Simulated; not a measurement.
**NaTiS2: levels along high-symmetry lines**

```
Na Ti S
1.0
     1.73450    1.00141    6.86000
    -1.73450    1.00141    6.86000
     0.00000   -2.00283    6.86000
Na Ti S
1 1 2
Direct
  0.50000 0.50000 0.50000
  0.00000 0.00000 0.00000
  0.27400 0.27400 0.27400
  0.72600 0.72600 0.72600
```

Atoms are numbered in the order listed.

The cell comes from COD entry 1538532, which wasn't checked; take it as a given geometry.

Spin polarisation is left out, and whether a magnetic state lies lower isn't shown here.

The calculation used DFT, PBE, all-electron LAPW, scalar-relativistic.

The runs use a Γ-centred 11×11×11 k mesh, Fermi–Dirac smearing of 0.08 eV, basis error target 1 meV/atom, no spin polarisation.

Points in fractions of the reciprocal vectors of this cell: Γ (0, 0, 0), T (0.5, 0.5, 0.5), H2 (0.819, 0.181, 0.5), H0 (0.5, -0.181, 0.181), L (0.5, 0, 0), S0 (0.34, -0.34, 0), S2 (0.66, 0, 0.34), F (0.5, 0, 0.5). The path joins them by straight lines in the order Γ–T–H2–H0–L–Γ–S0–S2–F; legs that retrace an earlier one aren't tabulated. Energies are in eV from the Fermi level.

Is there a gap?

none: with an odd electron count and no spin polarisation the bands can't all be full, a metal in this set-up (spin order or a larger cell could open a gap).

List the levels between -14 and 2 eV at the symmetry points.


Γ: -13.35, -6.57, -4.54 (×2), -2.53, -1.43 (×2), -0.15 (×2), 0.10
T: -13.45, -6.01, -4.53 (×2), -3.78, -1.46 (×2), -0.15 (×2), 1.07
H2: -13.30, -13.29, -5.80, -5.78, -5.43, -3.96, -3.76, -3.59, 0.21, 1.05, 1.10
H0: -13.30, -13.29, -5.80, -5.78, -5.43, -3.96, -3.76, -3.59, 0.21, 1.05, 1.10
L: -13.50, -13.34, -6.71, -5.48, -4.30, -4.05, -3.55, -3.13, -0.30, 0.93, 1.14
S0: -13.29, -13.29, -5.81, -5.70, -5.51, -3.94, -3.74, -3.66, 0.21, 1.08, 1.09
S2: -13.29, -13.29, -5.81, -5.70, -5.51, -3.94, -3.74, -3.66, 0.21, 1.08, 1.09
F: -13.50, -13.34, -6.80, -5.58, -4.04, -4.04, -3.34, -3.15, -0.53, 0.93, 1.16

Time and hardware: the run behind this (4 atoms in its input) needed 2.2 min on one thread of Arm Neoverse V1. Command: `dft run input.yaml --threads 1 --pin off --max-ram 3072MiB --backend cpu --events-out ev --progress --plain --runs-dir out`. The host was shared, and the program was a development build.
